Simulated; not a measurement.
**CuAgS, relaxation**

Launch command:

```bash
dft run input.yaml --threads 2 --pin off --max-ram 4096MiB --backend cpu --events-out ev --progress --plain --runs-dir out
```

Input:

```yaml
crystal:
  lattice:
    - [2.0313977, 3.33229277, 0.0]
    - [2.0313977, -3.33229277, 0.0]
    - [0.0, 0.0, -7.99550128]
  atoms:
    - { symbol: S, position: [0.8, 0.2, 0.75] }
    - { symbol: S, position: [0.2, 0.8, 0.25] }
    - { symbol: Ag, position: [0.0, 0.0, 0.0] }
    - { symbol: Ag, position: [0.0, 0.0, 0.5] }
    - { symbol: Cu, position: [0.46, 0.54, 0.75] }
    - { symbol: Cu, position: [0.54, 0.46, 0.25] }
kpoints:
  mp_grid: { grid: [6, 6, 3], shift: [0, 0, 0] }
magnetization:
  spin_polarized: true
scf:
  occupations: { method: fermi_dirac }
  lower_state_search: "off"
hamiltonian:
  pseudopotentials: { kind: paw }
  xc: r2scan
basis:
  ecutwfc: 500
  fft_grid_basis: typed
relax:
  max_steps: 80
  cell: { p_target: 0.0 }
output:
  forces: true
  stress: true
  eigenvalues: true
  bader: true
  populations: true
  elf: true
  write_potential: true
  volumetric_format: npy
  dos:
    e_range: [-12, 8]
    de: 0.05
    projected: { site_lists: { Ag: [Ag], Cu: [Cu], S: [S] } }
checkpoint:
  read: saved_state
```

Origin of the cell: a database entry, scaled a little.

The smearing width isn't typed, so it takes its default of 0.1 eV.

The saved state is a converged single point of the same cell.

Steps («new basis» is an SCF on plane waves selected anew at the same cell):

```json
{"step": "1", "ΔF (meV/atom)": "0.0", "max force component (eV/Å)": "0.156", "P (GPa)": "0.76", "volume (Å³)": "108.25", "SCF iterations": "8", "step was": "accepted"}
{"step": "2", "ΔF (meV/atom)": "-6.4", "max force component (eV/Å)": "0.100", "P (GPa)": "-0.15", "volume (Å³)": "109.66", "SCF iterations": "8", "step was": "accepted"}
{"step": "3", "ΔF (meV/atom)": "-9.2", "max force component (eV/Å)": "0.012", "P (GPa)": "0.36", "volume (Å³)": "109.35", "SCF iterations": "8", "step was": "accepted"}
{"step": "4", "ΔF (meV/atom)": "-9.2", "max force component (eV/Å)": "0.013", "P (GPa)": "-0.17", "volume (Å³)": "110.35", "SCF iterations": "6", "step was": "accepted"}
{"step": "5", "ΔF (meV/atom)": "-9.3", "max force component (eV/Å)": "0.010", "P (GPa)": "0.04", "volume (Å³)": "110.02", "SCF iterations": "6", "step was": "accepted"}
{"step": "6", "ΔF (meV/atom)": "-9.3", "max force component (eV/Å)": "0.000", "P (GPa)": "0.00", "volume (Å³)": "110.03", "SCF iterations": "7", "step was": "accepted"}
{"step": "7", "ΔF (meV/atom)": "-9.5", "max force component (eV/Å)": "0.000", "P (GPa)": "0.01", "volume (Å³)": "110.03", "SCF iterations": "7", "step was": "new basis"}
```

Before:

Space group Cmcm (No. 63); the run's cell has a = 3.903 Å, b = 3.903 Å, c = 7.996 Å, α = 90.00°, β = 90.00°, γ = 117.27°. Shortest distances: Cu–S 2.27 Å, Ag–S 2.40 Å, Ag–Cu 2.86 Å.

The relaxed structure.

Space group Cmcm (No. 63); the run's cell has a = 3.914 Å, b = 3.914 Å, c = 8.276 Å, α = 90.00°, β = 90.00°, γ = 119.76°. Shortest distances: Cu–S 2.26 Å, Ag–S 2.44 Å, Ag–Cu 2.86 Å.

```yaml
crystal:
  lattice:
    - [1.96384, 3.38518, 0.00000]
    - [1.96384, -3.38518, 0.00000]
    - [0.00000, 0.00000, -8.27565]
  atoms:
    - { symbol: S, position: [0.80757, 0.19243, 0.75000] }
    - { symbol: S, position: [0.19243, 0.80757, 0.25000] }
    - { symbol: Ag, position: [0.00000, 0.00000, 0.00000] }
    - { symbol: Ag, position: [0.00000, 0.00000, 0.50000] }
    - { symbol: Cu, position: [0.47154, 0.52846, 0.75000] }
    - { symbol: Cu, position: [0.52846, 0.47154, 0.25000] }
```

```yaml
Free_energy_lowered_by: 9.5 meV/atom
Volume_change: 1.65 %
Final_pressure: 0.01 GPa
Relaxation_steps_listed: 7
Gap_on_the_mesh: 0.43 eV
```

Caveats: spin is on but no moment was typed; the relaxation held the start's symmetry, so the end may be a saddle point.

Time: 2.2 min on 2 threads of AMD EPYC 7R43 64-Core Processor (Zen 3), with other jobs on the host, peak memory 0.88 GiB, from a saved density.
